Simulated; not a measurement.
BaZnCO₃F₂ — electric field gradients

The cell is a refined structure from the COD, ions relaxed with PBE at fixed cell.

```cif
data_structure
_symmetry_space_group_name_H-M 'P 1'
_symmetry_Int_Tables_number 1
_cell_length_a 4.8523
_cell_length_b 4.8523
_cell_length_c 9.8540
_cell_angle_alpha 90.000
_cell_angle_beta 90.000
_cell_angle_gamma 120.000
_cell_volume 200.93
loop_
_atom_site_label
_atom_site_type_symbol
_atom_site_fract_x
_atom_site_fract_y
_atom_site_fract_z
_atom_site_occupancy
Ba1 Ba 0.00000 0.00000 0.00000 1
Ba2 Ba 0.00000 0.00000 0.50000 1
Zn3 Zn 0.33333 0.66667 0.25000 1
Zn4 Zn 0.66667 0.33333 0.75000 1
C5 C 0.66667 0.33333 0.25000 1
C6 C 0.33333 0.66667 0.75000 1
O7 O 0.37525 0.27108 0.25000 1
O8 O 0.10417 0.37525 0.75000 1
O9 O 0.72892 0.10417 0.25000 1
O10 O 0.62475 0.72892 0.75000 1
O11 O 0.89583 0.62475 0.25000 1
O12 O 0.27108 0.89583 0.75000 1
F13 F 0.33333 0.66667 0.04398 1
F14 F 0.66667 0.33333 0.54398 1
F15 F 0.66667 0.33333 0.95602 1
F16 F 0.33333 0.66667 0.45602 1
```

Sites (sets of like atoms) are named by element and the number of their first atom in this list.

The numbers come from a DFT calculation (r2SCAN, plane waves and PAW, scalar-relativistic, 500 eV cutoff, Γ-centred 5×5×3 k-points, Fermi–Dirac smearing 0.02 eV).

C_Q = eQV_zz/h, which is 24.18 MHz for Q = 1 b and V_zz = 10²¹ V/m²; η = (V_xx − V_yy)/V_zz.

135Ba: I = 3/2, Q = 153.0 mb; ⁶⁷Zn: I = 5/2, Q = 122.0 mb; ¹⁷O: I = 5/2, Q = -25.58 mb. Q values from Pyykkö, Mol. Phys. 116, 1328 (2018).

(1) What field gradients does the calculation give at each kind of site?

Answers

(1) 

```tsv
site	atoms (order as listed)	first shell	V_zz (10²¹ V/m²)	η	C_Q (MHz)
Ba	1, 2	6 F at 2.83 Å, 6 O at 2.95 Å	4.04	0.00	14.9
Zn	3, 4	3 O at 2.03 Å, 2 F at 2.03 Å	-1.89	0.00	-5.57
C	5, 6	3 O at 1.29 Å	3.04	0.00	–
O	7, 8, 9, 10, 11, 12	1 C at 1.29 Å, 1 Zn at 2.03 Å, angle 113°; also 1 Zn at 2.84 Å, 2 Ba at 2.95 Å	11.78	0.55	-7.29
F	13, 14, 15, 16	1 Zn at 2.03 Å; also 3 Ba at 2.83 Å, 1 C at 2.90 Å	4.86	0.00	–
```

An axis of threefold or higher order runs through Ba, Zn, C and F, so V_zz lies along it and η is zero. At O V_zz points along the shorter of its two bonds, to C (within 6°).

C, F have no stable isotope with a ground-state quadrupole moment in the table, so no C_Q is given.

The largest force is 0.5 eV/Å, so the atoms aren't at the calculated equilibrium and relaxing them would move these values. Without spin–orbit coupling (the program notes it for Ba) the gradients can shift by some per cent, and by up to a factor of two, as the program warns. With these PAW files V_zz is typically within 2 to 3 % of all-electron values, but misses above 10 % occur on Zn.

Run time: the run behind this (16 atoms in its input) needed 21 s (wall time) on one thread of Intel Xeon Platinum 8488C (Sapphire Rapids). Launch command: `dft run input.yaml --threads 1 --pin off --max-ram 2560MiB --backend cpu --events-out ev --progress --plain --runs-dir out`. The host was shared, and the program was a development build.
